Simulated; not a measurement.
# W on a mismatched substrate

The calculation used DFT PBEsol, scalar-relativistic, plane waves, PAW. Run with 420 eV cutoff, 16×16×16 k-mesh, Gaussian smearing of 0.10 eV, no spin polarisation.

Reference structure (relaxed):

```xyz
2
Lattice="3.1543 0.0000 0.0000 0.0000 3.1543 0.0000 0.0000 0.0000 3.1543" Properties=species:S:1:pos:R:3 pbc="T T T"
W     0.0000    0.0000    0.0000
W     1.5772    1.5772    1.5772
```

The a-b plane is strained alike in both directions, as on a substrate, while c and the atoms relax within the symmetry that the strain leaves. Stress is positive in compression; energies are free energies at the smearing used, per atom. In a metal the modulus and the response of c depend on the k mesh and the smearing, and in simple metals such as Al they can be off by tens of per cent.

Spin–orbit coupling is left out, which can shift energies with elements as heavy as these.

| strain (%) | c (Å) | σ in plane (GPa) | ΔE (meV/atom) |
| --- | --- | --- | --- |
| -3.0 | 3.2369 | 18.97 | 52.90 |
| -2.0 | 3.2085 | 12.08 | 22.62 |
| -1.0 | 3.1817 | 5.66 | 5.40 |
| +0.0 | 3.1543 | -0.06 | 0.00 |
| +1.0 | 3.1277 | -5.43 | 5.35 |
| +2.0 | 3.1060 | -10.95 | 21.45 |
| +3.0 | 3.0852 | -16.08 | 48.18 |

Q: Get the biaxial modulus twice, from the stresses and from the energies of the innermost pair.

A: From stress: M = −Δσ/Δε = (5.66 − (-5.43)) / 0.020 = 555 GPa. Two in-plane directions each store σε/2, so the energy density is Mε²: M = (mean ΔE)/(V ε²) = 5.37 meV / (15.692 Å³ × 0.010²) × 0.16022 GPa Å³/meV = 549 GPa. The two agree.

Q: How well does Mε², with M from the stresses, predict the outermost points?

A: 48.9 meV predicted against 52.9 computed at -3.0 %; 48.9 meV predicted against 48.2 computed at +3.0 %. Compression costs more than stretching, the usual sign of bonds that stiffen as they shorten.

Q: How does c respond, and up to what thickness can a film with 1 % or 2 % misfit stay coherent on a thick substrate?

A: c answers with ε_c = −0.86 ε. In an isotropic solid that ratio is 2ν/(1 − ν), so ν = r/(2 + r) = 0.30. A film of thickness h stores Mε²h per area, 55.5 mJ/m² per nm at 1 %. The Matthews–Blakeslee balance for pure edge misfit dislocations, h = b/(8πf(1 + ν)) × (ln(h/b) + 1), with b taken as the in-plane vector a = 3.15 Å, solved by iteration, gives 3.2 nm at f = 1 % and 1.1 nm at 2 %. This is an isotropic estimate in which the moduli cancel; the real Burgers vector, glide system, anisotropy and slow kinetics can shift it by a factor of a few, mostly upward.

Wall time of the runs with 2 atoms in the input, where recorded: PBEsol single point, 4.2 s on one thread of AMD EPYC 7R43 (Zen 3); PBEsol cell relaxation (6 runs), 53 to 55 s each on one thread of Arm Neoverse V2. Launch command: `dft run input.yaml --threads 1 --pin off --max-ram 2560MiB --backend cpu --events-out ev --progress --plain --runs-dir out`. The times give a sense of scale, and aren't a controlled comparison. The hosts were shared, and the program was a development build.
